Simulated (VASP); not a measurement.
Here is a VASP 6.6.1 calculation.

INCAR

```
SYSTEM = SiRu
PREC = Accurate
ENCUT = 600
EDIFF = 1E-6
ISMEAR = 0
SIGMA = 0.05
LREAL = .False.
LASPH = .True.
NELM = 80
ALGO = Normal
ISIF = 3
LWAVE = .False.
LCHARG = .False.
LNONCOLLINEAR = .True.
MAGMOM = 0 0 0 0 0 0
LORBIT = 11
LSORBIT = .True.
GGA_COMPAT = .False.
LMAXMIX = 4
GGA = MK
LUSE_VDW = .True.
AGGAC = 0.0
PARAM1 = 0.1234
PARAM2 = 1.0
IBRION = 2
NSW = 40
EDIFFG = -0.005
```

File KPOINTS:

```
regular mesh
0
Gamma
  7 7 7
  0 0 0
```

The input POSCAR:

```
SiRu
1.0
    2.9161240700      0.0000000000      0.0000000000
    0.0000000000      2.9161240700      0.0000000000
    0.0000000000      0.0000000000      2.9161240700
Ru Si
1 1
Direct
    0.0000000000      0.0000000000      0.0000000000
    0.5000000000      0.5000000000      0.5000000000
```

Potentials or basis: VASP PAW PBE potentials, release 64 (Ru_pv, Si).

Run with:

```console
$ cat potpaw_PBE.64/Ru_pv/POTCAR potpaw_PBE.64/Si/POTCAR > POTCAR
$ mpirun -np 1 vasp_ncl > vasp.out
```

Q: Estimate the space group after relaxing (to 0.05 Å).

A: Pm-3m (No. 221).

Q: What does it give for the relaxed volume?

A: 12.62 Å³/atom.

Q: Predict the relaxed cell.

A: a = 2.934 Å, b = 2.934 Å, c = 2.934 Å, α = 90.00°, β = 90.00°, γ = 90.00°.

Final structure:
```cif
data_structure
_symmetry_space_group_name_H-M 'P 1'
_symmetry_Int_Tables_number 1
_cell_length_a 2.9337
_cell_length_b 2.9337
_cell_length_c 2.9337
_cell_angle_alpha 90.000
_cell_angle_beta 90.000
_cell_angle_gamma 90.000
_cell_volume 25.25
loop_
_atom_site_label
_atom_site_type_symbol
_atom_site_fract_x
_atom_site_fract_y
_atom_site_fract_z
_atom_site_occupancy
Ru1 Ru 0.00000 0.00000 0.00000 1
Si1 Si 0.50000 0.50000 0.50000 1
```

Caveat: the PAW data sets were made with another functional, which shifts forces and pressure a little.

Timing: the optB86b-vdW cell relaxation with spin-orbit coupling behind this (2 atoms in its input) took 2.4 min of wall time on one MPI rank of Intel Xeon Platinum 8559C (Emerald Rapids). The host was shared, so the time is rough.
